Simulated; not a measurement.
# Clamped-ion strain scan in BaCO3

These are results of DFT LDA, scalar-relativistic, plane waves, PAW, not measurements. Cutoff 420 eV, Γ-centred 6×6×6 k-points, Gaussian smearing of 0.05 eV. No spin polarisation. Energies are free energies at this smearing, counted from the undisturbed cell; pressure is positive in compression.

Zero of the scan (as given, not relaxed at this level; it stands at -4.9 GPa, and it needn't be the usual structure):

```
CELL_PARAMETERS angstrom
2.68794 1.55188 2.99993
-2.68794 1.55188 2.99993
0.00000 -3.10377 2.99993
ATOMIC_POSITIONS crystal
Ba 0.02738 0.02738 0.02738
C 0.46735 0.46735 0.46735
O 0.18722 0.60302 0.60302
O 0.60302 0.18722 0.60302
O 0.60302 0.60302 0.18722
```

The cell is strained by ε times the Voigt pattern (0, 1, 0, 0, 0, 0) (xx, yy, zz, yz, xz, xy; engineering shear) with fractional coordinates fixed.

| ε | ΔE (meV/atom) |
| --- | --- |
| -0.0600 | 33.4 |
| -0.0450 | 11.5 |
| -0.0300 | -0.8 |
| -0.0150 | -4.3 |
| 0.0000 | 0.0 |
| 0.0150 | 11.3 |
| 0.0300 | 28.9 |
| 0.0450 | 52.1 |
| 0.0525 | 65.6 |
| 0.0600 | 80.2 |

(1) Predict the pressure (GPa) at each point.

## Answers

(1)
```tsv
ε	pressure (GPa)
-0.0600	6.5
-0.0450	3.2
-0.0300	0.2
-0.0150	-2.5
0.0000	-4.9
0.0150	-7.0
0.0300	-9.0
0.0450	-10.7
0.0525	-11.5
0.0600	-12.2
```

Time and hardware: 10 of the runs behind this (LDA single point; inputs of 5 atoms) took 1.8 to 4.3 s of wall time each (median 4 s), on one thread (processor not recorded). The program was a development build.
